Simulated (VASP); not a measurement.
# ZnO: electron localisation function with AM05+D4

ZnO:

```
CELL_PARAMETERS angstrom
3.28797 0.00000 0.00000
-1.64398 2.84746 0.00000
0.00000 0.00000 7.13044
ATOMIC_POSITIONS crystal
Zn 0.00140 0.00188 0.25032
Zn 0.99864 0.99645 0.75311
O 0.66685 0.33210 0.75002
O 0.34542 0.67167 0.25119
```

The cell comes from a database or a generator and needn't be the stable form of this composition.

The cell isn't the ideal one: atoms moved at random, drawn with an rms of 0.02 Å.

| Quantity | Value |
| --- | --- |
| Program | VASP 6.6.1 |
| Task | electron localisation function |
| Functional | AM05 |
| Dispersion | D4 |
| Potentials or basis | VASP PAW PBE potentials, release 64 (Zn, O_h) |
| Cutoff | 900 eV |
| k mesh | 9 × 9 × 4 |
| Occupations | fermi-dirac, width 0.05 eV |
| Spin | no spin polarisation |
| Further INCAR settings | ALGO = Normal; EDIFF = 1e-06 |

* Pressure: -4.4 GPa
* Largest force: 0.375 eV/Å
* Band gap on the k mesh: 0.84 eV, direct
* Dispersion energy per atom: -0.098 eV

Forces in eV/Å, atoms in the order of the input:
```
Zn   0.352  0.125  0.024
Zn   0.012  0.073 -0.052
O   -0.012 -0.074  0.056
O   -0.352 -0.125 -0.028
```

Stress tensor (GPa, compression positive):
```
-5.94  0.78  0.00
 0.78 -6.10  0.00
 0.00  0.00 -1.15
```

Levels at points of the mesh, in eV from the valence-band top:
```tsv
k point	band 14	band 15	band 16	band 17	band 18	band 19	band 20	band 21	band 22
(0.00, 0.00, 0.00)	-1.78	-0.11	-0.06	-0.04	0.00	0.84	3.33	5.18	10.90
(0.00, 0.00, 0.50)	-2.54	-0.11	-0.06	-0.04	0.00	1.91	1.96	7.22	7.27
```

Run time: 7.9 min on 1 thread of Intel(R) Xeon(R) Platinum 8488C (Sapphire Rapids), with other jobs on the host, peak memory 0.6 GiB.

Caveat: the cutoff is under 1.25 times the usual one of these potentials, so pressure, stress and relaxed cells hold a basis-set (Pulay) error; the PAW data sets were made with another functional, which shifts forces and pressure a little; an odd mesh through Γ misses points on the zone boundary, where band edges often lie.
